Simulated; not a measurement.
EuZn (Pm-3m); spiral at 0.8 of the way from Γ to R.

```
Eu Zn
1.0
     3.80800    0.00000    0.00000
     0.00000    3.80800    0.00000
     0.00000    0.00000    3.80800
Eu Zn
1 1
Cartesian
  0.0000 0.0000 0.0000
  1.9040 1.9040 1.9040
```

Geometry: a structure as deposited in COD; nothing is relaxed.

Settings: PBE, 10×10×10 k mesh, Fermi–Dirac smearing of 0.08 eV, spiral q = (0.4000, 0.4000, 0.4000). LAPW is all-electron LAPW. Site moments are integrated in spheres about the atoms. Start moments (μB): Eu1 6.8.

Iteration by iteration:

| iteration | Harris–Foulkes energy less the last (meV) | density residual (eV) | ∫|m| (μB) |
| --- | --- | --- | --- |
| 1 | -398.867 | 3.7e-01 | 6.2575 |
| 2 | -1606.475 | 1.6e-01 | 7.1929 |
| 3 | -288.476 | 5.6e-02 | 7.1610 |
| 4 | -180.928 | 3.3e-01 | 6.3875 |
| 5 | 12.629 | 7.7e-03 | 7.0424 |
| 6 | -19.882 | 6.2e-03 | 7.0964 |
| 7 | 1.895 | 6.2e-03 | 6.9617 |
| 8 | -13.945 | 1.7e-02 | 6.8892 |
| 9 | -2.734 | 3.1e-03 | 6.9617 |
| 10 | -0.100 | 9.0e-04 | 6.9891 |
| 11 | -0.804 | 6.3e-04 | 7.0428 |
| 12 | 0.060 | 8.3e-05 | 7.0294 |
| 13 | 0.083 | 5.2e-05 | 7.0138 |
| 14 | 0.061 | 1.7e-06 | 7.0200 |
| 15 | 0.033 | 2.4e-07 | 7.0213 |
| 16 | 0.015 | 4.0e-06 | 7.0198 |
| 17 | -0.083 | 5.2e-05 | 7.0295 |
| 18 | 0.001 | 2.0e-07 | 7.0225 |
| 19 | 0.000 | 9.8e-08 | 7.0229 |
| 20 | 0.000 | 4.0e-08 | 7.0233 |
| 21 | 0.000 | 6.4e-09 | 7.0235 |

Site moments (μB): Eu1 6.89, Zn2 0.01. Cell moment 6.51 μB in the turning frame.

Without U a semilocal functional puts the f levels too near the Fermi level, which can change moments and the order of magnetic states; site and cell moments are spin moments. Spin–orbit coupling is left out although heavy atoms are present. In at least one run the program's final test of stability wasn't made or came to no verdict. With open f shells a run can end in a state that isn't the lowest. The magnetic state is the one that this cell and start allow. It needn't be the compound's measured order, which may need a larger cell or be absent.

Run time: the run behind this (2 atoms in its input) took 6.8 min on 2 threads of Arm Neoverse V1, with a peak memory of 1.2 GiB. Launch command: `dft run input.yaml --threads 2 --pin off --max-ram 5120MiB --backend cpu --events-out ev --progress --plain --runs-dir out`. The host was shared, and the program was a development build.
